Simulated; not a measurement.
Crystal: BiSe.

```xyz
2
Lattice="0.0000 2.9950 2.9950 2.9950 0.0000 2.9950 2.9950 2.9950 0.0000" Properties=species:S:1:pos:R:3 pbc="T T T"
Bi    0.0000    0.0000    0.0000
Se    2.9950    2.9950    2.9950
```

Measurements of this composition are mostly on another form, of space group No. 164.

- Program: an electronic-structure code
- Task: relaxation of cell and atoms
- Functional: PBE0
- Potentials or basis: built-in PAW
- Cutoff: 420 eV (not typed: the program's choice for these potentials)
- k mesh: 4 × 4 × 4
- Occupations: fermi-dirac, width 0.05 eV
- Spin: no spin polarisation

At the start: volume 26.87 Å³/atom.

Problem. How do energy, volume and symmetry change on relaxing?

Solution. It ends after 5 steps and the volume is 28.43 Å³/atom (+5.8 %); space group Fm-3m (No. 225, to 0.05 Å).

The path:
```tsv
step	energy change (eV)	largest force (eV/Å)	volume (Å³)
1	0.0000	0.0000	53.73
2	-0.0006	0.0000	60.24
3	-0.0379	0.0000	57.18
4	-0.0384	0.0000	56.86
5	-0.0389	0.0000	56.86
```

Final structure:
```
Bi Se
1.0
     0.00000    3.05213    3.05213
     3.05213    0.00000    3.05213
     3.05213    3.05213    0.00000
Bi Se
1 1
Direct
  0.00000 0.00000 0.00000
  0.50000 0.50000 0.50000
```

Caveat: the k mesh is coarse (spacing up to 0.45 Å⁻¹), so the values aren't converged, least of all with exact exchange; the plane-wave basis is chosen anew once the cell has moved, so the energies of steps on either side of that aren't comparable; the PAW data sets come from PBE, with cores solved anew for the run's functional, which leaves a small shift of forces and pressure.

Cost: the PBE0 cell relaxation behind this (2 atoms in its input) needed 1.9 min of wall time on one NVIDIA H100 GPU, with 2 threads of AMD EPYC 7R13 (Zen 3). The host was shared, and the program was a development build.
